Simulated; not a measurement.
**Strain and the gap of TiS2 (P-3m1)**

A 3-atom cell of TiS2 started from a crystallographic database, relaxed with r2SCAN+rVV10 in a plane-wave code. The symmetry is P-3m1 (No. 164, trigonal); a = 3.411 Å, c = 5.741 Å in the conventional setting, 19.28 Å³ an atom. Ti is surrounded by 6 S at 2.42 Å; S is surrounded by 3 Ti at 2.42 Å.

The axes x, y and z are those of this cell:
```
CELL_PARAMETERS angstrom
3.41091 0.00000 0.00000
-1.70546 2.95394 0.00000
0.00000 0.00000 5.74071
ATOMIC_POSITIONS crystal
Ti 0.00000 0.00000 0.00000
S 0.33333 0.66667 0.24483
S 0.66667 0.33333 0.75517
```

Unstrained: HSE06 gives an indirect gap of 0.615 eV, from Γ to L; the least direct gap is 1.158 eV at Γ. Meshes: HSE06 6×6×4. Strains are changes of length per length. After each strain the atoms were relaxed again with r2SCAN+rVV10 within the symmetry that the strain leaves, so tilts or polar shifts that break it weren't tested; points keep the names that they have in the unstrained zone. Calculated for a static, non-magnetic cell.

Changes of the least gap in eV (an overlap counts as a negative gap):

| strain | volume change (%) | space group | HSE06 |
| --- | --- | --- | --- |
| uniaxial +2.62 % along x | +2.6 | C2/m | +0.073 |
| isotropic +1.02 % on every length | +3.1 | P-3m1 | +0.151 |

Uniaxial +2.62 % along x, other directions held. HSE06: the gap goes from 0.615 to 0.688 eV (+0.073 eV); with HSE06 the top three valence levels at Γ, grouped 2+1 from the top over 190 meV, become 1+1+1 over 180 meV.

Isotropic +1.02 % on every length. HSE06: the gap goes from 0.615 to 0.766 eV (+0.151 eV); with HSE06 the top three valence levels at Γ, grouped 2+1 from the top over 190 meV, become 2+1 over 155 meV. For HSE06, dE_g/d ln V = 5.0 eV over this step.

The meshes of the hybrids are coarse, so their gaps aren't converged to the digits shown.

The splittings at Γ are without spin-orbit coupling, which regroups them where it is of like size.

Time and hardware: 3 timed runs behind this (HSE06 single point; inputs of 3 atoms) took 41 to 91 s of wall time each, on 4 threads of Arm Neoverse N1 or Arm Neoverse V1. Launch command of the longest: `dft run input.yaml --threads 4 --pin off --max-ram 3686MiB --backend cpu --events-out ev --progress --plain --runs-dir out`. The hosts were shared with other jobs. The program was a development build.
